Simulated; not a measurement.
# Rb$_{2}$P$_{3}$: the gap from level to level

A database entry relaxed whole under r2SCAN at zero pressure (Fmmm, No. 69):

```yaml
crystal:
  lattice:
    - [0.00000, 4.83989, 7.35697]
    - [4.51597, 0.00000, 7.35697]
    - [4.51597, 4.83989, 0.00000]
  atoms:
    - { symbol: Rb, position: [0.72030, 0.27970, 0.72030] }
    - { symbol: Rb, position: [0.27970, 0.72030, 0.27970] }
    - { symbol: Rb, position: [0.25000, 0.25000, 0.25000] }
    - { symbol: Rb, position: [0.75000, 0.75000, 0.75000] }
    - { symbol: P, position: [0.72055, 0.13298, 0.27945] }
    - { symbol: P, position: [0.86702, 0.27945, 0.13298] }
    - { symbol: P, position: [0.27945, 0.86702, 0.72055] }
    - { symbol: P, position: [0.13298, 0.72055, 0.86702] }
    - { symbol: P, position: [0.85266, 0.85266, 0.14734] }
    - { symbol: P, position: [0.14734, 0.14734, 0.85266] }
```

Its volume is 32.16 Å³ an atom, +1.2 % against the entry's 31.77, a cell as deposited in COD (1987).

Single points on this cell with plane-wave PAW DFT (r2SCAN 500 eV, hybrids 420 eV; fermi-dirac occupations of width 0.020 eV; no moments): r2SCAN on a 6×6×6 Γ-centred mesh; HSE06 on a 4×4×4 Γ-centred mesh; PBE0 on a 4×4×4 Γ-centred mesh.

Problem. How do gap, pressure and charges move from level to level?

Solution. The runs give:

```csv
level,"gap (eV), or kind",pressure (GPa),Bader charge of Rb (e),Bader charge of P (e)
r2SCAN,0.99,0.0,+0.79,-0.53
HSE06,1.37,-0.1,+0.78,-0.52
PBE0,2.03,-0.2,+0.79,-0.52
```

Under r2SCAN the gap is 0.99 eV, over mesh and band path. HSE06 moves it by +0.37 eV and PBE0 by +1.04 eV; PBE0 keeps its exact exchange at long range, which widens the gap over HSE06's by 0.66 eV on their common mesh.

Caveats: the relaxation kept the start's symmetry; HSE06 is read on its mesh and at the zone's corners, PBE0 on its mesh alone; hybrid pressures are good to a few tenths of a GPa; pressure is positive in compression.

Cost: 4 timed runs behind this (inputs of 10 atoms) needed 32 s to 6.1 min of wall time each, on 4 threads of Intel Xeon 6975P-C (Granite Rapids). Launch command: `dft run input.yaml --threads 4 --pin off --max-ram 10240MiB --backend cpu --events-out ev --progress --plain --runs-dir out`. The hosts were shared with other jobs. The program was a development build.
